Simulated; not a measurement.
## Bands of BeS

```yaml
crystal:
  lattice:
    - [0.00000, 2.43515, 2.43515]
    - [2.43515, 0.00000, 2.43515]
    - [2.43515, 2.43515, 0.00000]
  atoms:
    - { symbol: Be, position: [0.00000, 0.00000, 0.00000] }
    - { symbol: S, position: [0.25000, 0.25000, 0.25000] }
```

Atoms are numbered in the order listed.

The cell is the one relaxed in the Materials Project (mp-422), not relaxed further here; entries there can be hypothetical.

Method: DFT, r2SCAN, all-electron LAPW, scalar-relativistic.

Numerical set-up: a Γ-centred 8×8×8 k mesh, Fermi–Dirac smearing of 0.03 eV, basis error target 0.5 meV/atom, no spin polarisation.

Points in fractions of the reciprocal vectors of this cell: Γ (0, 0, 0), X (-0.5, -0.5, 0), U (-0.375, -0.375, 0.25), K (-0.375, 0, 0.375), L (0, 0, 0.5), W (-0.5, -0.25, 0.25). The path joins them by straight lines in the order Γ–X–U–K–Γ–L–W–X; legs that retrace an earlier one aren't tabulated. Energies are in eV from the top of the valence band.

Metal or insulator at this level of theory?

An insulator or semiconductor: gap 3.59 eV, indirect from Γ to X (-0.5, -0.5, 0).

Tabulate bands 6 to 11, counted from the lowest band of the run, along the path.


| k (1/Å) | point | band 6 | band 7 | band 8 | band 9 | band 10 | band 11 |
| --- | --- | --- | --- | --- | --- | --- | --- |
| 0.00 | Γ | -14.21 | 0.00 | 0.00 | 0.00 | 6.24 | 6.24 |
| 0.32 |  | -13.97 | -0.97 | -0.58 | -0.58 | 5.79 | 7.21 |
| 0.65 |  | -13.30 | -2.78 | -1.62 | -1.62 | 4.98 | 7.12 |
| 0.97 |  | -12.45 | -4.41 | -2.40 | -2.40 | 4.05 | 5.76 |
| 1.29 | X | -12.01 | -5.13 | -2.67 | -2.67 | 3.59 | 5.37 |
| 1.40 |  | -12.01 | -5.10 | -2.83 | -2.64 | 3.75 | 5.52 |
| 1.52 |  | -12.00 | -5.01 | -3.22 | -2.55 | 4.11 | 6.01 |
| 1.63 |  | -12.00 | -4.85 | -3.71 | -2.41 | 4.49 | 6.89 |
| 1.75 | U | -12.03 | -4.66 | -4.13 | -2.21 | 4.85 | 8.04 |
| 1.94 |  | -12.05 | -4.67 | -4.01 | -2.40 | 5.60 | 8.62 |
| 2.14 |  | -12.06 | -4.73 | -3.75 | -2.69 | 6.75 | 7.91 |
| 2.34 |  | -12.05 | -4.67 | -4.01 | -2.40 | 5.60 | 8.62 |
| 2.54 | K | -12.03 | -4.66 | -4.13 | -2.21 | 4.85 | 8.04 |
| 2.88 |  | -12.42 | -4.69 | -3.57 | -1.41 | 6.01 | 9.09 |
| 3.22 |  | -13.23 | -3.57 | -2.16 | -0.59 | 6.93 | 7.51 |
| 3.56 |  | -13.94 | -1.46 | -0.70 | -0.12 | 6.41 | 6.56 |
| 3.90 | Γ | -14.21 | 0.00 | 0.00 | 0.00 | 6.24 | 6.24 |
| 4.18 |  | -14.03 | -1.20 | -0.20 | -0.20 | 6.21 | 6.60 |
| 4.46 |  | -13.53 | -3.34 | -0.60 | -0.60 | 6.14 | 7.15 |
| 4.74 |  | -12.90 | -5.15 | -0.92 | -0.92 | 6.06 | 7.20 |
| 5.02 | L | -12.57 | -5.88 | -1.04 | -1.04 | 6.03 | 7.11 |
| 5.25 |  | -12.49 | -5.74 | -1.65 | -1.25 | 6.48 | 6.91 |
| 5.48 |  | -12.29 | -5.34 | -2.81 | -1.85 | 6.62 | 7.15 |
| 5.71 |  | -12.06 | -4.73 | -3.75 | -2.69 | 6.75 | 7.91 |
| 5.93 | W | -11.96 | -4.36 | -3.91 | -3.35 | 6.94 | 8.68 |
| 6.10 |  | -11.97 | -4.60 | -3.61 | -3.26 | 6.07 | 7.59 |
| 6.26 |  | -11.99 | -4.88 | -3.17 | -3.04 | 4.83 | 6.44 |
| 6.42 |  | -12.00 | -5.07 | -2.81 | -2.79 | 3.93 | 5.65 |
| 6.58 | X | -12.01 | -5.13 | -2.67 | -2.67 | 3.59 | 5.37 |

Timing: the run behind this (2 atoms in its input) needed 9.3 s (wall time) on one thread (processor not recorded). The program was a development build.
